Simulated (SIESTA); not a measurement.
The system is AlAs.

```
CELL_PARAMETERS angstrom
0.00000 2.83040 2.83040
2.83040 0.00000 2.83040
2.83040 2.83040 0.00000
ATOMIC_POSITIONS crystal
As 0.75000 0.75000 0.75000
Al 0.00000 0.00000 0.00000
```

Base run:

* Program: SIESTA 5.4.2
* Functional: PBE
* Potentials or basis: PseudoDojo 0.4 standard (PBE files)
* Basis: DZP (energy shift 0.003 Ry; two zetas on semicore shells)
* Grid cutoff: 500 Ry
* Energy shift: 0.003 Ry
* k mesh: 8 × 8 × 8
* Occupations: fermi-dirac, width 0.05 eV
* Spin: no spin polarisation

Its results: band gap on the k mesh 1.57 eV, indirect (least direct gap 2.31 eV); pressure 3.5 GPa.

Q: The run is repeated on the same cell with these changes: potentials or basis from PseudoDojo 0.4 standard (PBE files) to SG15 1.2 with PseudoDojo 0.4 standard (PBE files); valence electrons from 18 to 8. What comes out?

A: Band gap on the k mesh 1.44 eV, indirect (least direct gap 2.12 eV); pressure 3.6 GPa.

Caveats: the basis of atomic orbitals isn't converged, which shifts pressures, moduli and gaps.

Timing: of two timed runs behind this (PBE band structure; inputs of 2 atoms), the shorter took 23 s of wall time and the longer 28 s, on one thread of AMD EPYC 9R45 (Zen 5). The hosts were shared, so the times are rough.
